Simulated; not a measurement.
The geometry is COD entry 1528444, unchecked; take it as a test cell. The listed cell was then made from it by scaling, straining or moving an atom.

An input for GeAs: DFT, LDA, all-electron LAPW, scalar-relativistic.

```yaml
crystal:
  lattice:
    - [-1.8819435926, 1.8819435926, 2.9543728215]
    - [1.8819435926, -1.8819435926, 2.9543728215]
    - [1.8819435926, 1.8819435926, -2.9543728215]
  atoms:
    - { symbol: Ge, position: [0.0, 0.0, 0.0] }
    - { symbol: As, position: [0.414, 0.414, 0.0] }
kpoints:
  mp_grid: { grid: [13, 13, 15] }
scf:
  occupations: { method: fermi_dirac, width: 0.05 }
hamiltonian:
  xc: lda
  pseudopotentials: { kind: all_electron, lapw: { basis_error: 0.001 } }
output:
  forces: true
  stress: true
  eigenvalues: true
```

The results part of the log:

```
SCF 1 converged in 9 iterations: F = -118478.626153 eV  dr2 = 7.26e-8
SCF converged after 9 iterations
Free energy (F): -118478.626153 eV
Harris-Foulkes:  -118478.626153 eV  (|F-HF|=1.01e-8)
Internal energy: -118478.621300 eV  (E = F + TS)
E sigma→0 (E₀):  -118478.623726 eV
Entropy (-TS):   -0.004853 eV (-2.427 meV/atom)
Fermi energy:    10.744991 eV
--- Per-component energies (eV) ---
  E_band       = -2294.615142
  E_kinetic    = 120997.538042
  E_xc         = -4287.258598
  E_electrostatic = -235188.900743  (all electrons and nuclei)
  E_smearing   = -0.004853  (= −TS)
  E_closure    = 0.000000  (closes the sum)
  E_atoms      = -118468.154990  (free atoms, spherical and without spin; not in F)
  Σ components = -118478.626153   (vs F -118478.626153, Δ=0.00e0)
  Basis errors (estimates in eV, not in F): energy 4.1e-4 per atom: plane waves 3.8e-4 (2.2e-4 summed), levels above the bands 1.8e-66, relativity 4.1e-9, radial functions 2.4e-5, core shells 1.8e-10; eigenvalues (radial functions only) 7.5e-7; not estimated: angular momenta, meshes, grids; target (lapw.basis_error) 1.0e-3; muffin-tin radii Ge 1.229 Å, As 1.217 Å
--- Forces (eV/Å), atoms counted from 1 ---
  atom   1  Ge    -0.00042241    -0.00042241    -0.40154802
  atom   2  As     0.00042241     0.00042241     0.40154891
  max |Σ_I F_I| component: 8.93e-7 eV/Å
--- Stress (GPa, compression-positive) ---
       -6.721428      -0.169371       0.000335
       -0.169371      -6.721428       0.000335
        0.000335       0.000335       0.175533
  P = ⅓ Tr σ = -4.4224 GPa (-44.224 kbar)
--- Band table (eV; the first three rows and the last of 686) ---
  k-point 0: bands = ["-173.4231", "-152.0046", "-117.3481", "-117.3474", "-117.3200", "-99.6593", "-99.6591", "-99.6342", "-24.9048", "-24.9014", "-24.8846", "-24.8819", "-24.8814", "-13.9082", "-13.9057", "-13.8987", "-13.8864", "-13.8862", "-2.9446", "7.8118", "9.9018", "9.9030", "9.9301", "14.6994", "15.0498", "15.0504", "16.9630"]
  k-point 1: bands = ["-173.4231", "-152.0046", "-117.3481", "-117.3474", "-117.3200", "-99.6593", "-99.6591", "-99.6342", "-24.9049", "-24.9013", "-24.8845", "-24.8819", "-24.8814", "-13.9088", "-13.9051", "-13.8985", "-13.8864", "-13.8861", "-2.8630", "7.2361", "9.7085", "9.7370", "10.6481", "14.6555", "14.9009", "14.9097", "17.3397"]
  k-point 2: bands = ["-173.4231", "-152.0046", "-117.3481", "-117.3474", "-117.3200", "-99.6593", "-99.6591", "-99.6342", "-24.9050", "-24.9008", "-24.8843", "-24.8817", "-24.8815", "-13.9103", "-13.9034", "-13.8980", "-13.8870", "-13.8852", "-2.6201", "6.3134", "9.2292", "9.2632", "11.9893", "13.7164", "14.5203", "15.0506", "18.0883"]
  k-point 685: bands = ["-173.4231", "-152.0046", "-117.3481", "-117.3474", "-117.3200", "-99.6593", "-99.6591", "-99.6342", "-24.9042", "-24.9018", "-24.8850", "-24.8801", "-24.8795", "-13.9088", "-13.9077", "-13.9063", "-13.8790", "-13.8787", "-0.4397", "2.6526", "6.7725", "7.9447", "8.4243", "14.3942", "18.3575", "18.5452", "19.9414"]
```

The run behind this (2 atoms in its input) took 4.1 min of wall time on one thread (processor not recorded). The program was a development build.
